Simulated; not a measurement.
ZnCo3C:

```
Zn Co C
1.0
     3.72695    0.00000    0.00000
     0.00000    3.72695    0.00000
     0.00000    0.00000    3.72695
Zn Co C
1 3 1
Direct
  0.00000 0.00000 0.00000
  0.50000 0.00000 0.50000
  0.50000 0.50000 0.00000
  0.00000 0.50000 0.50000
  0.50000 0.50000 0.50000
```

The cell comes from a database or a generator and needn't be the stable form of this composition.

Base run:

- Program: an electronic-structure code
- Functional: PBE
- Potentials or basis: built-in PAW
- Cutoff: 420 eV (not typed: the program's choice for these potentials)
- k mesh: 6 × 6 × 6
- Occupations: fermi-dirac, width 0.05 eV
- Spin: collinear spin, ferromagnetic start
- Starting moments: [0.0, 0.5, 0.5, 0.5, 0.0] μB
- Fixed moment: 1.5 μB

Its results: pressure 1.6 GPa; site moments Zn -0.02; Co +0.51; C -0.04 μB.

Problem. After a change of settings the same cell gave: pressure 19.7 GPa; site moments Zn +0.02; Co +1.74; C +0.17 μB. Which change was it?
A. fixed moment from 1.5 μB to 6 μB; moments at the start from [0.0, 0.5, 0.5, 0.5, 0.0] to [0.0, 2.0, 2.0, 2.0, 0.0]
B. fixed moment from 1.5 μB to 4.5 μB; moments at the start from [0.0, 0.5, 0.5, 0.5, 0.0] to [0.0, 1.5, 1.5, 1.5, 0.0]
C. fixed moment from 1.5 μB to 12 μB; moments at the start from [0.0, 0.5, 0.5, 0.5, 0.0] to [0.0, 4.0, 4.0, 4.0, 0.0]
D. fixed moment from 1.5 μB to 3 μB; moments at the start from [0.0, 0.5, 0.5, 0.5, 0.0] to [0.0, 1.0, 1.0, 1.0, 0.0]

Solution. A.

Caveats: the total moment is fixed, so each spin has its own Fermi level; the thresholds are loose for stress.

Cost: 7 timed runs behind this (PBE single point; inputs of 5 atoms) took 3.4 to 4.8 s of wall time each (median 3.7 s), on 2 threads of Intel Xeon Platinum 8259CL (Skylake/Cascade Lake). Launch command: `dft run input.yaml --threads 2 --pin off --max-ram 5632MiB --backend cpu --events-out ev --progress --plain --runs-dir out`. The hosts were shared with other jobs. The program was a development build.
